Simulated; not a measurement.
Predict the output of the script below (unnamed code's Python interface).

The script, `mgau3_formation.py`:
```python
from collections import Counter

import dft as az
import numpy as np

PHASES = {
    'MgAu3': (
        [(4.106527, 0.0, 0.0), (0.0, 4.106527, 0.0), (0.0, 0.0, 4.106527)],
        [
            ('Mg', (0.0, 0.0, 0.0)),
            ('Au', (0.5, 0.5, 0.0)),
            ('Au', (0.5, 0.0, 0.5)),
            ('Au', (0.0, 0.5, 0.5)),
        ],
    ),
    'Mg': (
        [(3.2093, 0.0, 0.0), (-1.60465, 2.779335, 0.0), (0.0, 0.0, 5.2103)],
        [
            ('Mg', (1 / 3, 2 / 3, 0.25)),
            ('Mg', (2 / 3, 1 / 3, 0.75)),
        ],
    ),
    'Au': (
        [(0.0, 2.035, 2.035), (2.035, 0.0, 2.035), (2.035, 2.035, 0.0)],
        [
            ('Au', (0.0, 0.0, 0.0)),
        ],
    ),
}


def build(vectors, sites):
    crystal = az.Crystal(lattice=az.Lattice.of(vectors))
    for symbol, position in sites:
        crystal = crystal.atom(symbol, position)
    return crystal


def solve(name, crystal):
    calc = (
        crystal.calculation()
        .functional(az.Functional.PBESOL)
        .basis(34 * az.Ry)
        .kpoints(spacing=0.14)
        .occupations('cold', width=0.1)
        .stress()
    )
    calc = calc.relax(force_tolerance=0.01, max_steps=30, cell=True)
    return calc.run()


def counts(outcome):
    return Counter(site.symbol for site in outcome.lattice.sites)

def formation_energy(outcome, mu):
    n = counts(outcome)
    return (outcome.report['energy_sigma0_ev'] - sum(k * mu[element] for element, k in n.items())) / sum(n.values())


def volume_per_atom(outcome):
    return abs(np.linalg.det(outcome.lattice.cell_ang)) / len(outcome.lattice.sites)


def main() -> None:
    phases = {name: build(*cell) for name, cell in PHASES.items()}

    done = {}
    for name, crystal in phases.items():
        done[name] = solve(name, crystal)
        print(f'{name}: {done[name].report["energy_sigma0_ev"]:.4f} eV, {len(done[name].lattice.sites)} atoms')

    references = {'Mg': 'Mg', 'Au': 'Au'}
    mu = {element: done[name].report['energy_sigma0_ev'] / len(done[name].lattice.sites) for element, name in references.items()}

    target = done['MgAu3']
    heat = formation_energy(target, mu)
    n = counts(target)
    print('cell content:', dict(n), ' volume', round(volume_per_atom(target), 3), 'A^3/atom')
    print('formation energy', round(heat, 4), 'eV/atom,', round(heat * sum(n.values()), 4), 'eV per cell')
    print('bound against the elements' if heat < 0 else 'unbound against the elements')


if __name__ == '__main__':
    main()
```

Running `python mgau3_formation.py` prints:
```text
MgAu3: -40934.9697 eV, 4 atoms
Mg: -3824.1047 eV, 2 atoms
Au: -13007.1007 eV, 1 atoms
cell content: {<Element.MG: 'Mg'>: 1, <Element.AU: 'Au'>: 3}  volume 16.91 A^3/atom
formation energy -0.4038 eV/atom, -1.6152 eV per cell
bound against the elements
```

What to keep in mind:
- Total energies depend on the potentials; only differences at equal settings carry meaning.
- Spin-orbit coupling, which matters for elements this heavy, is left out.
- The cells come from databases of deposited and of computed structures, and not all need be stable phases.
- The compound is the structure given, not necessarily its lowest; energies are at zero temperature, with no correction for gases. A semilocal functional's error on such energies is often 0.05 to 0.1 eV an atom, and 0.1 to 0.3 eV against gases such as O2 or F2.
- Finished in 69 s on 1 thread of Arm Neoverse V2, on a shared host, peak memory 0.49 GiB.
